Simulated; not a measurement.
**Could MnSe exist in this structure?**

Plane-wave DFT with scalar-relativistic PAW potentials. The crystal relaxes under PBE to Fm-3m with a = 5.382 Å, 19.48 Å³/atom. Collinear spin; the largest site moment is 4.18 μB.

```cif
data_structure
_symmetry_space_group_name_H-M 'P 1'
_symmetry_Int_Tables_number 1
_cell_length_a 3.8055
_cell_length_b 3.8055
_cell_length_c 3.8055
_cell_angle_alpha 60.000
_cell_angle_beta 60.000
_cell_angle_gamma 60.000
_cell_volume 38.97
loop_
_atom_site_label
_atom_site_type_symbol
_atom_site_fract_x
_atom_site_fract_y
_atom_site_fract_z
_atom_site_occupancy
Mn1 Mn 0.00000 0.00000 0.00000 1
Se1 Se 0.50000 0.50000 0.50000 1
```

Problem. Test it against the elements, against displacements at the zone centre and against strain.

Solution.
- Energy over the elements: -0.307 eV/atom (PBE, standard states in the same functional, gases uncorrected)
- Optical modes at Γ: all 3 real, at 204 cm⁻¹ (LDA, no gap at this level, so no LO-TO term)
- Least eigenvalue of the elastic tensor: 27 GPa (LDA, smearing 0.20 eV on a cell relaxed with it; where the run has no gap this value hangs on mesh and smearing)

It passes all three tests. So it is a local minimum against everything tried and bound against the elements. Modes at other wave vectors, other structures and decomposition into other compounds weren't tested here. The modes and the tensor belong to cells relaxed at their own level (16.66 Å³/atom for the tensor), not to the cell shown; modes and shear constants soften as a cell grows, so the larger cell shown may fail a test that the smaller one passes.

The cell holds one magnetic atom, so it can only be ferromagnetic; an antiferromagnetic order may lie lower.

Time and hardware: 6 timed runs behind this took 9.8 s to 3.7 min of wall time each (median 60 s), on 1 to 10 threads of Arm Neoverse V2 or Intel Xeon Platinum 8259CL (Skylake/Cascade Lake), where recorded. Among them: PBE cell relaxation (2 atoms), 24 s on 2 threads; LDA phonon run, 1.9 min on one thread; LDA elastic-constant run (2 atoms), 3.7 min on one thread. The times give a sense of scale, and aren't a controlled comparison. Some hosts were shared with other jobs. The program was a development build.
